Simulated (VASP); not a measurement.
YSi:

```
Y Si
1.0
     2.14330   -5.28377    0.00000
     2.14330    5.28377    0.00000
     0.00000    0.00000    3.83365
Y Si
2 2
Direct
  0.14063 0.85937 0.75000
  0.85937 0.14063 0.25000
  0.42448 0.57552 0.75000
  0.57552 0.42448 0.25000
```

The cell is a database's computed one.

| Item | Value |
| --- | --- |
| Program | VASP 6.6.1 |
| Task | relaxation of cell and atoms |
| Functional | PBEsol |
| Potentials or basis | VASP PAW PBE potentials, release 64 (Y_sv, Si) |
| Cutoff | 580 eV |
| k mesh | 10 × 10 × 12 |
| Occupations | gaussian, width 0.1 eV |
| Spin | no spin polarisation |

At the start: pressure -2.7 GPa; volume 21.71 Å³/atom.

Problem. How do energy, volume and symmetry change on relaxing?

Solution. Over 7 steps the energy falls by 5.9 meV/atom and the volume is 21.06 Å³/atom (-3.0 %); space group Cmcm (No. 63, to 0.05 Å).

The path:
```csv
step,energy change (eV),largest force (eV/Å),pressure (GPa),volume (Å³)
1,0.0000,0.0640,-2.72,86.83
2,-0.0086,0.0671,2.42,82.28
3,-0.0230,0.0657,0.03,84.24
4,-0.0235,0.0302,0.01,84.25
5,-0.0235,0.0133,0.00,84.26
6,-0.0236,0.0074,0.00,84.26
7,-0.0236,0.0048,0.00,84.26
```

Final structure:
```cif
data_structure
_symmetry_space_group_name_H-M 'P 1'
_symmetry_Int_Tables_number 1
_cell_length_a 5.6398
_cell_length_b 5.6398
_cell_length_c 3.8079
_cell_angle_alpha 90.000
_cell_angle_beta 90.000
_cell_angle_gamma 135.921
_cell_volume 84.26
loop_
_atom_site_label
_atom_site_type_symbol
_atom_site_fract_x
_atom_site_fract_y
_atom_site_fract_z
_atom_site_occupancy
Y1 Y 0.14038 0.85962 0.75000 1
Y2 Y 0.85962 0.14038 0.25000 1
Si1 Si 0.42378 0.57622 0.75000 1
Si2 Si 0.57622 0.42378 0.25000 1
```

Caveat: the PAW data sets were made with another functional, which shifts forces and pressure a little.

Time and hardware: the PBEsol cell relaxation behind this (4 atoms in its input) took 15 min of wall time on one MPI rank of Intel Xeon Platinum 8559C (Emerald Rapids). The command was `mpirun -np 1 vasp_std > vasp.out`. The host was shared with other jobs, which can slow a run.
